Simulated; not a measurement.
Crystal: CuO.

```xyz
4
Lattice="0.0000 -2.1166 -2.1166 -2.1166 0.0000 -2.1166 2.1166 2.1166 -4.2331" Properties=species:S:1:pos:R:3 pbc="T T T"
Cu    0.0233   -0.0336   -4.1419
Cu    0.0233    2.0829   -6.2584
O    -0.0233    0.0336   -6.4409
O    -0.0233    0.0336   -2.2078
```

The cell comes from a database or a generator and needn't be the stable form of this composition.

| Item | Value |
| --- | --- |
| Program | unnamed code |
| Task | relaxation of cell and atoms |
| Functional | LDA |
| Potentials or basis | all-electron LAPW, scalar-relativistic |
| Basis error allowed | 0.002 eV/atom |
| k mesh | 8 × 8 × 5 |
| Occupations | fermi-dirac, width 0.05 eV |
| Spin | no spin polarisation |

At the start: volume 9.48 Å³/atom.

Q: How do energy, volume and symmetry change on relaxing?

A: Over 6 steps the energy falls by 87.6 meV/atom and the volume is 8.76 Å³/atom (-7.6 %); space group Fm-3m (No. 225, to 0.05 Å).

The path:
```tsv
step	energy change (eV)	largest force (eV/Å)	volume (Å³)
1	0.0000	1.0464	37.93
2	-0.1587	1.0029	36.45
3	-0.3032	0.5205	35.74
4	-0.3504	0.0093	35.11
5	-0.3506	0.0005	35.04
6	-0.3506	0.0004	35.04
```

Final structure:
```
CELL_PARAMETERS angstrom
0.00074 -2.06419 -2.06329
-2.06423 0.00070 -2.06325
2.05337 2.05321 -4.11635
ATOMIC_POSITIONS crystal
Cu 0.50000 0.50000 0.50000
Cu 0.00000 0.00000 0.00000
O 0.75000 0.75000 0.75000
O 0.25000 0.25000 0.25000
```

Caveat: the k mesh is thin for a metal, which can move the energy by tens of meV per atom; the run has no spin polarisation.

Timing: the LDA cell relaxation behind this (4 atoms in its input) took 14 min of wall time on 2 threads of AMD EPYC 7571, with a peak memory of 0.86 GiB. The command was `dft run input.yaml --threads 2 --pin off --max-ram 6144MiB --backend cpu --events-out ev --progress --plain --runs-dir out`. The host was shared, and the program was a development build.
